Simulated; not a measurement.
**InP3: random displacements**

Level of theory: DFT r2SCAN, scalar-relativistic, plane waves, PAW. Settings: plane waves to 500 eV, k-mesh 6×6×6 (Γ-centred), Gaussian smearing 0.15 eV. No spin polarisation. Energies are free energies at this smearing, counted from the undisturbed cell; pressure is positive in compression.

The undisturbed cell (relaxed at this level; it needn't be the usual structure):

```xyz
8
Lattice="3.7415 2.1602 3.3693 -3.7415 2.1602 3.3693 0.0000 -4.3203 3.3693" Properties=species:S:1:pos:R:3 pbc="T T T"
In    0.0000    0.0000    2.7316
In    0.0000    0.0000    7.3761
P     2.0713   -1.1958    6.2037
P     0.0000    2.3917    6.2037
P    -2.0713   -1.1958    6.2037
P    -2.0713    1.1958    3.9040
P     2.0713    1.1958    3.9040
P     0.0000   -2.3917    3.9040
```

The atoms are displaced (Å, in the unstrained cell):

| atom | ux | uy | uz |
| --- | --- | --- | --- |
| In1 | -0.003 | -0.007 | 0.015 |
| In2 | -0.029 | -0.016 | -0.025 |
| P3 | 0.063 | -0.010 | 0.014 |
| P4 | -0.012 | -0.003 | -0.037 |
| P5 | -0.025 | 0.009 | 0.012 |
| P6 | -0.035 | 0.044 | 0.008 |
| P7 | 0.000 | -0.020 | 0.002 |
| P8 | 0.040 | 0.002 | 0.011 |

Strain (Voigt, engineering shear): (0.0095, -0.0022, 0.0116, -0.0094, -0.0147, 0.0076).

(1) What are the energy change, the stress and the forces?

Results:

(1) ΔE = 9.7 meV/atom; stress (xx, yy, zz, yz, xz, xy; compression positive) (-1.01, -0.13, -1.45, -0.04, 0.97, -0.51) GPa.
| atom | Fx (eV/Å) | Fy | Fz |
| --- | --- | --- | --- |
| In1 | -0.18 | 0.09 | 0.02 |
| In2 | 0.30 | 0.07 | -0.03 |
| P3 | -0.49 | 0.02 | 0.12 |
| P4 | 0.05 | 0.02 | 0.44 |
| P5 | 0.23 | -0.06 | -0.24 |
| P6 | 0.12 | -0.55 | -0.24 |
| P7 | 0.30 | 0.18 | -0.24 |
| P8 | -0.33 | 0.23 | 0.18 |

Cost: 1 run of about 1.5 core-minutes, on Oxide Virtual Turin-like Processor (Zen 5) (shared hosts).